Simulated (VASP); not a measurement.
The system is MgCd.

```
Mg Cd
1.0
     3.16830    0.00000    0.00000
    -1.58420    2.74390    0.00000
     0.00000    0.00000    4.93270
Mg Cd
1 1
Direct
  0.00000 0.00000 0.50000
  0.66667 0.33333 0.00000
```

The cell comes from a database or a generator and needn't be the stable form of this composition.

Base run:

* Program: VASP 6.6.1
* Functional: LDA
* Potentials or basis: VASP PAW LDA potentials, release 64 (Mg, Cd)
* Cutoff: 520 eV
* k mesh: 7 × 7 × 4
* Occupations: methfessel-paxton, width 0.01 eV
* Spin: no spin polarisation

Its results: band gap on the k mesh none (metal or under the smearing width); pressure -3.2 GPa.

Q: The run is repeated on the same cell with these changes: k mesh from 7 × 7 × 4 to 4 × 4 × 3; further incar settings from ALGO = Normal; EDIFF = 1e-06; NBANDS = 14 to ALGO = Normal; EDIFF = 1e-07; NBANDS = 14. What comes out?

A: Band gap on the k mesh none (metal or under the smearing width); pressure -4.1 GPa.

Caveats: some runs use coarse meshes.

Cost: of two timed runs behind this (LDA single point; inputs of 2 atoms), the shorter needed 7.2 s of wall time and the longer 20 s, on one MPI rank of Intel Xeon Platinum 8259CL (Skylake/Cascade Lake). Launch command: `mpirun -np 1 vasp_std > vasp.out`. The hosts were shared, so the times are rough.
